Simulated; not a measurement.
# Zr2CN under changes of volume

One of the cells (12.590 Å³/atom); the others are scaled copies at fixed shape and fractional positions:

```
Zr N C
1.0
     1.64498    0.94973    5.37262
    -1.64498    0.94973    5.37262
     0.00000   -1.89946    5.37262
Zr N C
2 1 1
Direct
  0.25093 0.25093 0.25093
  0.74907 0.74907 0.74907
  0.50000 0.50000 0.50000
  0.00000 0.00000 0.00000
```

The cell comes from a database or a generator and needn't be the stable form of this composition.

* Program: an electronic-structure code
* Functional: PBE
* Potentials or basis: built-in PAW
* Cutoff: 420 eV (not typed: the program's choice for these potentials)
* k mesh: 9 × 9 × 9
* Occupations: fermi-dirac, width 0.05 eV
* Spin: no spin polarisation

```tsv
volume (Å³/atom)	energy over the lowest point (meV/atom)	pressure (GPa)	largest force (eV/Å)
11.835	?	?	?
12.087	17.23	11.0	0.140
12.339	4.47	5.4	0.080
12.590	0.00	0.4	0.024
12.842	3.06	-4.2	0.029
13.094	12.89	-8.2	0.079
13.346	28.82	-11.9	0.125
```

Question: What does the run at 11.835 Å³/atom give?

Answer: Energy over the lowest point 39.27 meV/atom; pressure 17.2 GPa; largest force 0.204 eV/Å.

Worked out: A Birch-Murnaghan fit of order 3 (a polynomial in V^(-2/3)) to the other rows has its minimum at 12.61 Å³/atom with B0 = V·E''(V) = 237 GPa and B' = 4.2 at fixed shape and positions, which overstates the stiffness. It gives 39.26 meV/atom at 11.835 Å³/atom, against the run's 39.27, and -dE/dV = 17.2 GPa, against 17.2.

Energies are extrapolated to zero smearing.

Cost: 7 timed runs behind this (PBE single point; inputs of 4 atoms) took 2.6 to 4.2 s of wall time each (median 3.4 s), on 2 threads of Intel Xeon at 2.7 GHz. Launch command: `dft run input.yaml --threads 2 --pin off --max-ram 5120MiB --backend cpu --events-out ev --progress --plain --runs-dir out`. The hosts were shared, so the times are rough. The program was a development build.
